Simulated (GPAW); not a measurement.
Set up this calculation in GPAW 26.7.0, as an ASE script.

| Property | Result |
| --- | --- |
| Task | relaxation of cell and atoms |
| Functional | PBEsol |
| Potentials or basis | PAW data sets generated in the run's folder for this functional |
| Cutoff | 800 eV |
| Basis | pw |
| k mesh | 7 × 7 × 7 |
| Occupations | fermi-dirac, width 0.05 eV |
| Spin | no spin polarisation |
| Target pressure | 20 GPa |
| Maxiter | 150 |
| Optimizer | BFGS |
| Fmax | 0.02 eV/Å |
| Max steps | 60 |
| Target pressure | 20 GPa |
| Convergence | density=1e-05 forces=0.0001 |

The system is NaI.

```
CELL_PARAMETERS angstrom
0.00000 3.23640 3.23640
3.23640 0.00000 3.23640
3.23640 3.23640 0.00000
ATOMIC_POSITIONS crystal
I 0.50000 0.50000 0.50000
Na 0.00000 0.00000 0.00000
```

The input as run:

run.py

```python
from ase import Atoms
from ase.filters import FrechetCellFilter
from ase.io import write
from ase.optimize import BFGS
from ase.units import GPa
from gpaw import GPAW, PW, setup_paths

setup_paths.insert(0, '.')

atoms = Atoms(['I', 'Na'],
              cell=[[0.0, 3.2364, 3.2364],
                    [3.2364, 0.0, 3.2364],
                    [3.2364, 3.2364, 0.0]],
              scaled_positions=[[0.5, 0.5, 0.5],
                                [0.0, 0.0, 0.0]],
              pbc=True)

calc = GPAW(mode=PW(800),
            xc='PBEsol',
            kpts={'size': (7, 7, 7), 'gamma': True},
            occupations={'name': 'fermi-dirac', 'width': 0.05},
            nbands=15,
            convergence={'density': 1e-05, 'forces': 0.0001},
            maxiter=150,
            txt='gpaw.txt')
atoms.calc = calc
opt = BFGS(FrechetCellFilter(atoms, scalar_pressure=20 * GPa), trajectory='relax.traj', logfile='-')
done = opt.run(fmax=0.02, steps=60)
calc.write('gs.gpw')
write('result.traj', atoms)
print('Converged:', done)
print('Cell:', atoms.cell.cellpar().round(4))
print('Volume:', round(atoms.get_volume(), 4))
print(atoms.get_scaled_positions().round(5))
```

Potentials or basis: PAW data sets generated in the run's folder for this functional, pw.

Launch:

```console
$ gpaw-setup -f PBEsol I Na
$ OMP_NUM_THREADS=1 python run.py
```

It gave:

```yaml
Relaxed_volume: 21.55 Å³/atom
Relaxed_cell: a = 3.936 Å, b = 3.936 Å, c = 3.936 Å, α = 60.00°, β = 60.00°, γ = 60.00°
Space_group_after_relaxing_to_0.05_Å: Fm-3m (No. 225)
Energy_change_on_relaxing_the_enthalpy_is_what_falls: +466.8 meV/atom
Ionic_steps: 5
Pressure_after_relaxing: 19.9 GPa
Band_gap_on_the_k_mesh: 4.16 eV, indirect (least direct gap 5.34 eV)
```

Caveat: the real-space grid changes only in steps as the cell moves; the volume moved by over 15 % at a fixed basis, so the end points are rough; spin-orbit coupling is left out, which moves the levels of the heavy elements; an odd mesh through Γ misses points on the zone boundary, where band edges often lie.

Run time: 65 s on 1 thread of Arm Neoverse V2 (shared host), peak memory 0.24 GiB.
